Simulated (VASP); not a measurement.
The system is YCu.

```
CELL_PARAMETERS angstrom
3.45812 0.00000 0.00000
0.00000 3.45812 0.00000
0.00000 0.00000 3.45812
ATOMIC_POSITIONS crystal
Y 0.00000 0.00000 0.00000
Cu 0.50000 0.50000 0.50000
```

The cell comes from a database or a generator and needn't be the stable form of this composition.

```yaml
Program: VASP 6.6.1
Task: relaxation of cell and atoms
Functional: PBEsol
Potentials_or_basis: VASP PAW PBE potentials, release 64 (Y_sv, Cu)
Cutoff: 600 eV
k_mesh: 8 × 8 × 8
Occupations: fermi-dirac, width 0.05 eV
Spin: no spin polarisation
```

At the start: pressure -2.3 GPa; volume 20.68 Å³/atom.

Where does the relaxation end?

Over 3 steps the energy falls by 4.2 meV/atom and the volume is 20.09 Å³/atom (-2.9 %); space group Pm-3m (No. 221, to 0.05 Å).

Step by step:
| step | energy change (eV) | largest force (eV/Å) | pressure (GPa) | volume (Å³) |
| --- | --- | --- | --- | --- |
| 1 | 0.0000 | 0.0000 | -2.33 | 41.35 |
| 2 | -0.0065 | 0.0000 | 1.03 | 39.58 |
| 3 | -0.0083 | 0.0000 | -0.05 | 40.17 |

Final structure:
```yaml
crystal:
  lattice:
    - [3.42482, 0.00000, 0.00000]
    - [0.00000, 3.42482, 0.00000]
    - [0.00000, 0.00000, 3.42482]
  atoms:
    - { symbol: Y, position: [0.00000, 0.00000, 0.00000] }
    - { symbol: Cu, position: [0.50000, 0.50000, 0.50000] }
```

Caveat: the PAW data sets were made with another functional, which shifts forces and pressure a little.

Timing: the PBEsol cell relaxation behind this (2 atoms in its input) took 78 s on one MPI rank of Intel Xeon Platinum 8488C (Sapphire Rapids). Launch command: `mpirun -np 1 vasp_std > vasp.out`. The host was shared, so the time is rough.
